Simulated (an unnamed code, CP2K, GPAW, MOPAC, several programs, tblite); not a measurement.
## Many methods on one cell: BiSb (R3m)

A 2-atom cell of BiSb (R3m) from a materials database, relaxed with r2SCAN+rVV10 in the unnamed code, was computed with several methods. The symmetry is R3m (No. 160, trigonal); conventional cell a = 4.436 Å, c = 11.763 Å, 33.41 Å³ an atom. Around Sb lie 3 Bi at 2.99 Å; around Bi lie 3 Sb at 2.99 Å. Calculated for a static, non-magnetic cell.

```
Sb Bi
1.0
     2.21802    1.28057    3.92098
    -2.21802    1.28057    3.92098
     0.00000   -2.56115    3.92098
Sb Bi
1 1
Cartesian
  0.0000 0.0000 9.0304
  0.0000 0.0000 2.7325
```

Gaps and times are for a single point on this cell; volume and bulk modulus come from each method's own relaxation or energy curve at fixed shape, which is too stiff where a cell has free coordinates or axes. Times are rough, from shared hosts (Intel Xeon Platinum 8488C), and each method has its own mesh and cell size. A double dagger marks a value from a curve with shape and coordinates held. PM6 (MOPAC) and PM7 (MOPAC): levels, charges or heat of formation failed a check of plausibility, so no values are given. A star marks a curve whose lowest point is an end point. PM6 (MOPAC), PM7 (MOPAC), GFN1-xTB (tblite), GFN2-xTB (tblite) treat a cluster of cells at its zone centre, which samples few k points: where these miss a band edge, the gap comes out too large for that reason alone. Gaps from k meshes are read at a limited set of points (mesh, symmetry points, PBE's band edges), so each method's own least gap may be somewhat smaller. xTB and the PM methods were fitted mostly to molecules, and can miss a solid's gap by electronvolts. Minimal bases can be far off for gaps. Curves at held shape can't give the bulk modulus of a layered or molecular crystal, so none is listed. GLLB-SC's gap includes the derivative discontinuity. d marks a direct gap, i an indirect one (no mark: not told apart), a dash a value that wasn't computed or didn't pass its checks.

| method | kind | gap (eV) | own volume (Å³/atom) | bulk modulus (GPa) | atoms computed | processor time |
| --- | --- | --- | --- | --- | --- | --- |
| light PBE (260 eV and a coarse mesh) | light plane-wave | overlap 0.03 | – | – | 2 | 1.6 s |
| GFN1-xTB (tblite) | tight binding | 1.56 | 30.04*‡ | – | 54 | |
| GFN2-xTB (tblite) | tight binding | 0.74 | – | – | 54 | |
| PM6 (MOPAC) | semi-empirical | – | – | – | 54 | |
| PBE/single zeta (GPAW) | small basis | 0.06 i | – | – | 2 | |
| PBE | semilocal | overlap 0.04 | – | – | 2 | 7.6 s |
| PBE/SZV (CP2K) | small basis | 0.14 i | 36.15‡ | – | 2 | |
| PM7 (MOPAC) | semi-empirical | – | – | – | 54 | |
| r2SCAN | semilocal | 0.04 i | – | – | 2 | 21 s |
| PBE/DZVP (CP2K) | small basis | overlap 0.08 | 34.81‡ | – | 2 | |
| GLLB-SC (GPAW) | model potential | 0.04 | – | – | 2 | |

With PBE the bands overlap or touch, or nearly. Semilocal functionals can close a real gap, so this doesn't show a metal; small gaps of other methods may in turn close between the points read or with spin-orbit coupling, and the solid may be a semimetal.

Spin-orbit coupling is left out; in compounds of Pb, Bi, Tl or Hg it can lower a gap by up to about 1 eV, split its edges or invert the bands.
